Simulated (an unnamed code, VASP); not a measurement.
# One calculation of NiO2, two programs

The input INCAR:

```
PREC = Accurate
ENCUT = 520
EDIFF = 1E-7
ISMEAR = -1
SIGMA = 0.05
LREAL = False
LASPH = True
NELM = 150
ALGO = Normal
ISIF = 2
LWAVE = False
LCHARG = False
ISPIN = 2
MAGMOM = 1 0 0
LORBIT = 11
LMAXMIX = 4
GGA = PE
NBANDS = 22
```

KPOINTS

```
Automatic mesh
0
Gamma
  11 11 6
```

Contents of POSCAR:

```
NiO2
1.0
    2.4213391044     -1.3976064269      0.0000000000
    2.4213391044      1.3976064269      0.0000000000
   -1.5965345570      0.0000000000      4.4949336426
Ni O
1 2
Direct
    0.0000000000      0.0000000000      0.0000000000
    0.2620000000      0.2620000000      0.7690000000
    0.7380000000      0.7380000000      0.2310000000
```

input.yaml

```yaml
crystal:
  lattice:
    - [2.4213391044, -1.3976064269, 0.0]
    - [2.4213391044, 1.3976064269, 0.0]
    - [-1.596534557, 0.0, 4.4949336426]
  atoms:
    - { symbol: Ni, position: [0.0, 0.0, 0.0], spin: 1.0 }
    - { symbol: O, position: [0.262, 0.262, 0.769] }
    - { symbol: O, position: [0.738, 0.738, 0.231] }
hamiltonian:
  xc: pbe
  pseudopotentials: { kind: paw }
magnetization:
  spin_polarized: true
kpoints:
  mp_grid: { grid: [11, 11, 6] }
scf:
  occupations: { method: fermi_dirac, width: 0.05 }
output:
  forces: true
  stress: true
  eigenvalues: true
```

Change from the starting cell: volume scaled by 0.98.

Alike in both runs: task single point; functional PBE; k mesh 11 × 11 × 6; occupations fermi-dirac, width 0.05 eV; collinear spin, ferromagnetic start.

```csv
,VASP,unnamed code
version,VASP 6.6.1,unnamed code
potentials or method,"VASP PAW PBE potentials, release 64 (Ni, O)",unnamed-code PAW
plane-wave cutoff (eV),520,420
valence electrons in the cell,22,30
```

The unnamed code gave:

| Item | Value |
| --- | --- |
| gap on the k mesh at the Fermi level (eV) | 0.77 |
| least direct gap on the mesh (eV) | 0.92 |
| pressure (GPa) | -6.8 |
| largest component of the traceless stress (GPa) | 5.71 |
| rms of the force components (eV/Å) | 0.744 |
| net moment per atom (μB) | 0.00 |

Which values does VASP return?

gap on the k mesh at the Fermi level (eV): 0.73; least direct gap on the mesh (eV): 0.89; pressure (GPa): -6.1; largest component of the traceless stress (GPa): 5.79; rms of the force components (eV/Å): 0.705; net moment per atom (μB): 0.00.

Atom by atom the forces differ by 0.040 eV/Å (rms over components). With one functional, cell and mesh, what is left measures potentials, basis and numerics. The two sets of potentials don't hold the same shells in valence.

Caveats: forces of over 1 eV/Å show positions far from the minimum, so gaps and moduli don't describe the material at rest; an odd mesh through Γ misses points on the zone boundary, where band edges often lie (VASP); odd divisions of the mesh miss points on the zone boundary, where band edges often lie, so the gap on the mesh can be too wide (unnamed code); the pressure holds a Pulay correction of +0.9 GPa for the finite cutoff (unnamed code); the starting moments weren't kept (unnamed code).

How long it took:

- unnamed code: 12 s of wall time on 2 threads of an Intel Xeon at 2.7 GHz, started by `dft run input.yaml --threads 2 --pin off --max-ram 5120MiB --backend cpu --events-out ev --progress --plain --runs-dir out`.

Each run was timed once on a host shared with other jobs, which can slow it. A run may also have computed things that aren't shown. The unnamed code was a development build.
